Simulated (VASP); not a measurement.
# TiNi (Pm-3m) in VASP: a series of runs

One crystal, TiNi, is run at these levels: PBE; tasks: relaxation of cell and atoms, single point.

Program: VASP 6.6.1. These are calculated values, not measurements. Logs are shortened: lines on timing, memory, paths and dates and some standing lists are left out, and cuts for length are marked.

### Step 1. Starting point

It takes space group Pm-3m (No. 221, cubic). Conventional cell: a = 2.988 Å, b = 2.988 Å, c = 2.988 Å, α = 90.00°, β = 90.00°, γ = 90.00°. Around Ti (site symmetry m-3m) lie 8 Ni at 2.59 Å. Ni (site symmetry m-3m) has 8 Ti at 2.59 Å as nearest neighbours.

The cell comes from a database or a generator and needn't be the stable form of this composition.

### Step 2. Relaxation of cell and atoms, PBE, collinear spin, typed start

INCAR reads:

```
PREC = Accurate
ENCUT = 600
EDIFF = 1E-7
ISMEAR = 0
SIGMA = 0.1
LREAL = F
LASPH = T
NELM = 150
ALGO = Normal
ISIF = 3
LWAVE = F
LCHARG = F
ISPIN = 2
MAGMOM = 0.32 0.25
LORBIT = 11
LMAXMIX = 4
GGA = PE
IBRION = 2
NSW = 100
EDIFFG = -0.005
```

KPOINTS reads:

```
regular mesh
0
Gamma
  14 14 14
```

POSCAR reads:

```
TiNi
1.0
    2.9880661300      0.0000000000      0.0000000000
    0.0000000000      2.9880661300      0.0000000000
    0.0000000000      0.0000000000      2.9880661300
Ti Ni
1 1
Direct
    0.5000000000      0.5000000000      0.5000000000
    0.0000000000      0.0000000000      0.0000000000
```

Potentials or basis: VASP PAW PBE potentials, release 64 (Ti_sv, Ni).

Command:

```bash
cat potpaw_PBE.64/Ti_sv/POTCAR potpaw_PBE.64/Ni/POTCAR > POTCAR
mpirun -np 1 vasp_std > vasp.out
```

OUTCAR:

```text
PREC = Accurate
   ENCUT = 600
   EDIFF = 1E-7
   ISMEAR = 0
   LREAL = F
   LASPH = T
   NELM = 150
   ISIF = 3
   ISPIN = 2
   LORBIT = 11
   GGA = PE
   IBRION = 2
   NSW = 100
   EDIFFG = -0.005

 ion  position               nearest neighbor table
   1  0.500  0.500  0.500-   2 2.59   2 2.59   2 2.59   2 2.59   2 2.59   2 2.59   2 2.59   2 2.59

   2  0.000  0.000  0.000-   1 2.59   1 2.59   1 2.59   1 2.59   1 2.59   1 2.59   1 2.59   1 2.59

  LATTYP: Found a simple cubic cell.
 ALAT       =     2.9880661300

  Lattice vectors:

 A1 = (   2.9880661300,   0.0000000000,   0.0000000000)
 A2 = (   0.0000000000,   2.9880661300,   0.0000000000)
 A3 = (   0.0000000000,   0.0000000000,   2.9880661300)

Analysis of symmetry for initial positions (statically):
=====================================================================
 Subroutine PRICEL returns:
 Original cell was already a primitive cell.

 Routine SETGRP: Setting up the symmetry group for a
 simple cubic supercell.

 Subroutine GETGRP returns: Found 48 space group operations
 (whereof 48 operations were pure point group operations)
 out of a pool of 48 trial point group operations.

The static configuration has the point symmetry O_h .

Analysis of symmetry for dynamics (positions and initial velocities):
=====================================================================
 Subroutine PRICEL returns:
 Original cell was already a primitive cell.

 Routine SETGRP: Setting up the symmetry group for a
 simple cubic supercell.

 Subroutine GETGRP returns: Found 48 space group operations
 (whereof 48 operations were pure point group operations)
 out of a pool of 48 trial point group operations.

The dynamic configuration has the point symmetry O_h .

Analysis of structural, dynamic, and magnetic symmetry:
=====================================================================
 Subroutine PRICEL returns:
 Original cell was already a primitive cell.

 Routine SETGRP: Setting up the symmetry group for a
 simple cubic supercell.

 Subroutine GETGRP returns: Found 48 space group operations
 (whereof 48 operations were pure point group operations)
 out of a pool of 48 trial point group operations.

The overall configuration has the point symmetry O_h .

 Subroutine INISYM returns: Found 48 space group operations
 (whereof 48 operations are pure point group operations),
 and found     1 'primitive' translations

----------------------------------------------------------------------------------------

                                     Primitive cell

  volume of cell :      26.6791

  direct lattice vectors                    reciprocal lattice vectors
     2.988066130  0.000000000  0.000000000     0.334664615  0.000000000  0.000000000
[... 127 lines left out ...]

 number of electron      21.9999986 magnetization      -0.0002905

 number of electron      21.9999986 magnetization       0.0000012

 Free energy of the ion-electron system (eV)
  ---------------------------------------------------
  ext. energy  EPLUGINS =         0.00000000
  ---------------------------------------------------
  free energy    TOTEN  =       -14.01880659 eV

  energy without entropy =      -14.00457977  energy(sigma->0) =      -14.01169318

------------------------ aborting loop because EDIFF is reached ----------------------------------------

  FORCE on cell =-STRESS in cart. coord.  units (eV):
  Direction    XX          YY          ZZ          XY          YZ          ZX
  --------------------------------------------------------------------------------------
  -------------------------------------------------------------------------------------
  Total        0.6062674      0.6062674      0.6062674      0.0000000      0.0000000      0.0000000
  in kB       36.4086148     36.4086148     36.4086148      0.0000000      0.0000000      0.0000000
  external PRESSURE =      36.4086148 kB  Pullay stress =       0.0000000 kB
[... 63 lines left out ...]
 number of electron      21.9999992 magnetization       0.0000057

 number of electron      21.9999992 magnetization      -0.0000016

 Free energy of the ion-electron system (eV)
  ---------------------------------------------------
  ext. energy  EPLUGINS =         0.00000000
  ---------------------------------------------------
  free energy    TOTEN  =       -14.02544799 eV

  energy without entropy =      -14.01121306  energy(sigma->0) =      -14.01833052

 E-fermi :   9.3346     XC(G=0): -12.3855

 val. band max:        9.3330690552   @ k =   0.3571   0.2143   0.2143
 cond. band min:       9.3438246950   @ k =   0.4286   0.4286   0.0714
 fundamental gap:      0.0107556397
 Fermi energy:         9.3345998877

 spin component 1

 k-point     1 :       0.0000    0.0000    0.0000
  band No.  band energies     occupation
      1     -47.8805      1.00000
      2     -23.9812      1.00000
      3     -23.9812      1.00000
      4     -23.9812      1.00000
      5       1.6291      1.00000
      6       5.5763      1.00000
      7       5.5763      1.00000
      8       7.4112      1.00000
      9       7.4112      1.00000
     10       7.4112      1.00000
     11       9.7806      0.00000
     12       9.7806      0.00000
     13      11.8548      0.00000
     14      11.8548      0.00000
[... 403 lines left out ...]
      4     -23.9546      1.00000
      5       4.3583      1.00000
      6       6.0297      1.00000
      7       6.7003      1.00000
      8       7.0325      1.00000
      9       7.2703      1.00000
     10       7.3556      1.00000
     11       9.1806      0.98527
     12       9.5213      0.00414
     13      10.2311      0.00000
     14      10.6674      0.00000
     15      11.5999      0.00000

 [... further k-points ...]

 spin component 2

 k-point     1 :       0.0000    0.0000    0.0000
  band No.  band energies     occupation
      1     -47.8805      1.00000
      2     -23.9812      1.00000
      3     -23.9812      1.00000
      4     -23.9812      1.00000
      5       1.6291      1.00000
      6       5.5763      1.00000
      7       5.5763      1.00000
      8       7.4112      1.00000
      9       7.4112      1.00000
     10       7.4112      1.00000
     11       9.7806      0.00000
     12       9.7806      0.00000
     13      11.8548      0.00000
     14      11.8548      0.00000
[... 444 lines left out ...]
  FREE ENERGIE OF THE ION-ELECTRON SYSTEM (eV)
  ---------------------------------------------------
  free  energy   TOTEN  =       -14.0254479902 eV

  energy  without entropy=      -14.0112130581  energy(sigma->0) =      -14.01833052

 reached required accuracy - stopping structural energy minimisation

 total charge

# of ion       s       p       d       tot
------------------------------------------
    1        2.236   6.158   1.837  10.231
    2        0.573   0.463   8.314   9.349
--------------------------------------------------
tot          2.809   6.621  10.151  19.581

 magnetization (x)

# of ion       s       p       d       tot
------------------------------------------
    1        0.000   0.000   0.000   0.000
    2       -0.000   0.000   0.000   0.000
--------------------------------------------------
tot          0.000   0.000   0.000   0.000
```

It took 2.5 min on 1 thread of AMD EPYC 9R45 (Zen 5), shared host; peak memory 0.2 GiB.

Results:

```
Free energy                                           : -14.0254 eV
Relaxed volume                                        : 13.64 Å³/atom
Relaxed cell                                          : a = 3.010 Å, b = 3.010 Å, c = 3.010 Å, α = 90.00°, β = 90.00°, γ = 90.00°
Space group after relaxing (to 0.05 Å)                : Pm-3m (No. 221)
Energy gained by relaxing                             : 3.3 meV/atom
Ionic steps                                           : 3
Pressure after relaxing                               : 0.0 GPa
Band gap on the k mesh                                : none (metal or under the smearing width)
Net moment                                            : 0.00 μB per cell
Valence electrons inside the program's atomic spheres : Ti 10.23; Ni 9.35
```

The path:
| step | energy change (eV) | largest force (eV/Å) | pressure (GPa) | volume (Å³) |
| --- | --- | --- | --- | --- |
| 1 | 0.0000 | 0.0000 | 3.64 | 26.68 |
| 2 | -0.0005 | 0.0000 | -3.20 | 27.87 |
| 3 | -0.0066 | 0.0000 | -0.01 | 27.27 |

Final structure:
```cif
data_structure
_symmetry_space_group_name_H-M 'P 1'
_symmetry_Int_Tables_number 1
_cell_length_a 3.0101
_cell_length_b 3.0101
_cell_length_c 3.0101
_cell_angle_alpha 90.000
_cell_angle_beta 90.000
_cell_angle_gamma 90.000
_cell_volume 27.27
loop_
_atom_site_label
_atom_site_type_symbol
_atom_site_fract_x
_atom_site_fract_y
_atom_site_fract_z
_atom_site_occupancy
Ti1 Ti 0.50000 0.50000 0.50000 1
Ni1 Ni 0.00000 0.00000 0.00000 1
```

### Step 3. Single point, PBE (cell and atoms relaxed tightly for response)

INCAR reads:

```
ALGO = Fast
EDIFF = 1E-6
ENCUT = 520
GGA = PE
ISIF = 2
ISMEAR = -1
LASPH = True
LCHARG = True
LELF = True
LREAL = False
LVHAR = True
LWAVE = False
NBANDS = 18
NELM = 80
PREC = Accurate
SIGMA = 0.15
```

KPOINTS reads:

```
k-points
0
Gamma
  14 14 14
```

POSCAR reads:

```
TiNi
1.0
    3.0143667765      0.0000000000      0.0000000000
    0.0000000000      3.0143667765      0.0000000000
    0.0000000000      0.0000000000      3.0143667765
Ti Ni
1 1
Direct
    0.5000000000      0.5000000000      0.5000000000
    0.0000000000      0.0000000000      0.0000000000
```

Potentials or basis: VASP PAW PBE potentials, release 64 (Ti_sv, Ni).

Command:

```bash
cat potpaw_PBE.64/Ti_sv/POTCAR potpaw_PBE.64/Ni/POTCAR > POTCAR
mpirun -np 1 vasp_std > vasp.out
```

Run time: 49 s. Hardware: 1 thread of AMD EPYC 9R45 (Zen 5), shared host; peak memory 0.15 GiB.

The run converged. Its results:

```yaml
Free_energy: -14.1249 eV
Pressure: -0.2 GPa
Band_gap_on_the_k_mesh: none (metal or under the smearing width)
```

Levels at points of the mesh, in eV from the Fermi level:
```
           k point  band 9  band 10  band 11  band 12  band 13  band 14
(0.00, 0.00, 0.00)   -1.92    -1.92     0.46     0.46     2.54     2.54
(0.50, 0.00, 0.00)   -2.03    -1.63    -0.66    -0.60     0.67     0.67
(0.50, 0.50, 0.00)   -1.25    -0.71     0.48     0.48     0.91     2.25
(0.50, 0.50, 0.50)   -2.04    -2.04    -1.23    -1.23     3.07     3.07
```

### Step 4. Single point, PBE, collinear spin, typed start

INCAR reads:

```
SYSTEM = TiNi
ALGO = Normal
EDIFF = 1E-6
ENCUT = 520
GGA = PE
ISIF = 2
ISMEAR = 0
ISPIN = 2
LASPH = .TRUE.
LCHARG = .FALSE.
LMAXMIX = 4
LORBIT = 11
LREAL = .FALSE.
LWAVE = .FALSE.
MAGMOM = 0 2
NBANDS = 22
NELM = 150
PREC = Accurate
SIGMA = 0.1
```

KPOINTS reads:

```
k-points
0
G
  6 6 6
  0 0 0
```

POSCAR reads:

```
TiNi
1.0
    2.9880661300      0.0000000000      0.0000000000
    0.0000000000      2.9880661300      0.0000000000
    0.0000000000      0.0000000000      2.9880661300
Ti Ni
1 1
Direct
    0.5000000000      0.5000000000      0.5000000000
    0.0000000000      0.0000000000      0.0000000000
```

Command:

```bash
cat potpaw_PBE.64/Ti_sv/POTCAR potpaw_PBE.64/Ni/POTCAR > POTCAR
mpirun -np 1 vasp_std > vasp.out
```

It took 21 s on 1 thread of Intel Xeon Platinum 8488C (Sapphire Rapids), shared host; peak memory 0.16 GiB.

The run converged. Its results:

```yaml
Free_energy: -13.9987 eV
Pressure: 3.9 GPa
Band_gap_on_the_k_mesh: none (metal or under the smearing width)
Net_moment: 0.62 μB per cell
Site_moments: Ti +0.32; Ni +0.22 μB
Valence_electrons_inside_the_program's_atomic_spheres: Ti 10.27; Ni 9.38
```

Levels at points of the mesh, in eV from the Fermi level:
Spin up:
| k point | band 9 | band 10 | band 11 | band 12 | band 13 | band 14 |
| --- | --- | --- | --- | --- | --- | --- |
| (0.00, 0.00, 0.00) | -2.11 | -2.11 | 0.24 | 0.24 | 2.47 | 2.47 |
| (0.50, 0.00, 0.00) | -2.21 | -1.80 | -0.92 | -0.80 | 0.52 | 0.52 |
| (0.50, 0.50, 0.00) | -1.52 | -0.93 | 0.39 | 0.39 | 0.75 | 2.16 |
| (0.50, 0.50, 0.50) | -2.26 | -2.26 | -1.49 | -1.49 | 2.96 | 2.96 |
Spin down:
| k point | band 8 | band 9 | band 10 | band 11 | band 12 | band 13 | band 14 | band 15 |
| --- | --- | --- | --- | --- | --- | --- | --- | --- |
| (0.00, 0.00, 0.00) | -1.97 | -1.97 | -1.97 | 0.62 | 0.62 | 2.72 | 2.72 | 2.72 |
| (0.50, 0.00, 0.00) | -2.08 | -2.08 | -1.68 | -0.56 | -0.50 | 0.76 | 0.76 | 2.37 |
| (0.50, 0.50, 0.00) | -2.72 | -1.17 | -0.62 | 0.53 | 0.53 | 1.05 | 2.40 | 2.40 |
| (0.50, 0.50, 0.50) | -2.07 | -2.07 | -2.07 | -1.14 | -1.14 | 3.32 | 3.32 | 6.25 |

### Step 5. Relaxation of cell and atoms, PBE (cell and atoms relaxed tightly for response)

INCAR reads:

```
PREC = Accurate
ENCUT = 600
EDIFF = 1E-6
ISMEAR = -1
SIGMA = 0.15
LREAL = F
LASPH = T
NELM = 100
ALGO = Normal
ISIF = 3
LWAVE = F
LCHARG = F
GGA = PE
IBRION = 2
NSW = 80
EDIFFG = -0.001
```

KPOINTS reads:

```
regular mesh
0
Gamma
  14 14 14
```

POSCAR reads:

```
TiNi
1.0
    3.0112878836      0.0000000000      0.0000000000
    0.0000000000      3.0112878836      0.0000000000
    0.0000000000      0.0000000000      3.0112878836
Ti Ni
1 1
Direct
    0.5000000000      0.5000000000      0.5000000000
    0.0000000000      0.0000000000      0.0000000000
```

Command:

```bash
cat potpaw_PBE.64/Ti_sv/POTCAR potpaw_PBE.64/Ni/POTCAR > POTCAR
mpirun -np 1 vasp_std > vasp.out
```

It took 68 s on 1 thread of Intel Xeon Platinum 8488C (Sapphire Rapids), shared host; peak memory 0.19 GiB.

Results (log left out):

* Free energy: -14.1246 eV
* Relaxed volume: 13.68 Å³/atom
* Relaxed cell: a = 3.013 Å, b = 3.013 Å, c = 3.013 Å, α = 90.00°, β = 90.00°, γ = 90.00°
* Space group after relaxing (to 0.05 Å): Pm-3m (No. 221)
* Energy gained by relaxing: 0.0 meV/atom
* Ionic steps: 3
* Pressure after relaxing: 0.0 GPa
* Band gap on the k mesh: none (metal or under the smearing width)

Final structure:
```
Ti Ni
1.0
     3.01329    0.00000    0.00000
     0.00000    3.01329    0.00000
     0.00000    0.00000    3.01329
Ti Ni
1 1
Direct
  0.50000 0.50000 0.50000
  0.00000 0.00000 0.00000
```

Levels at points of the mesh, in eV from the Fermi level:
```
           k point  band 7  band 8  band 9  band 10  band 11  band 12  band 13  band 14  band 15
(0.00, 0.00, 0.00)   -3.75   -1.93   -1.93    -1.93     0.46     0.46     2.55     2.55     2.55
(0.50, 0.00, 0.00)   -2.65   -2.03   -2.03    -1.64    -0.66    -0.60     0.67     0.67     2.21
(0.50, 0.50, 0.00)   -2.65   -2.65   -1.25    -0.71     0.48     0.48     0.92     2.25     2.25
(0.50, 0.50, 0.50)   -2.74   -2.04   -2.04    -2.04    -1.23    -1.23     3.07     3.07     6.08
```

Spin polarisation is off, so any magnetic state and its effect on volume and gap are missing.

(Part 1 of 2 ends here.)
